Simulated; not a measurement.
A plane-wave DFT run (scalar-relativistic PAW potentials unless the input names others): input and command.

```yaml
crystal:
  lattice:
    - [3.2828540775, 0.0, 0.0]
    - [-1.6414270388, 2.843035028, 0.0]
    - [0.0, 0.0, 17.5779173071]
  atoms:
    - { symbol: Mo, position: [0.0, 0.0, 0.0] }
    - { symbol: Se, position: [0.3333333333, 0.6666666667, 0.0952825273] }
    - { symbol: Se, position: [0.3333333333, 0.6666666667, 0.9047174727] }
basis:
  ecutwfc: 420
kpoints:
  mp_grid: { grid: [9, 9, 2] }
hamiltonian:
  xc: pbe
  dispersion: d3bj
scf:
  occupations: { method: gaussian, width: 0.05 }
  mixing: { algorithm: broyden, beta: 1.5, ndim: 1, preconditioner: none }
  max_iter: 60
output:
  forces: true
  eigenvalues: true
  stress: true
```

```bash
dft run input.yaml --threads 1 --pin off --max-ram 2560MiB --backend cpu --events-out ev --progress --plain --runs-dir out
```

**Question.** Will this input run?

**Answer.** The program refuses it, because of mixing far too strong (scf.mixing: not typed → {"algorithm": "broyden", "beta": 1.5, "ndim": 1, "preconditioner": "none"}). Without that key it is accepted.

Abridged log:
```
Error: invalid value for `scf.mixing.beta`: must be finite and in (0, 1]; got 1.5
```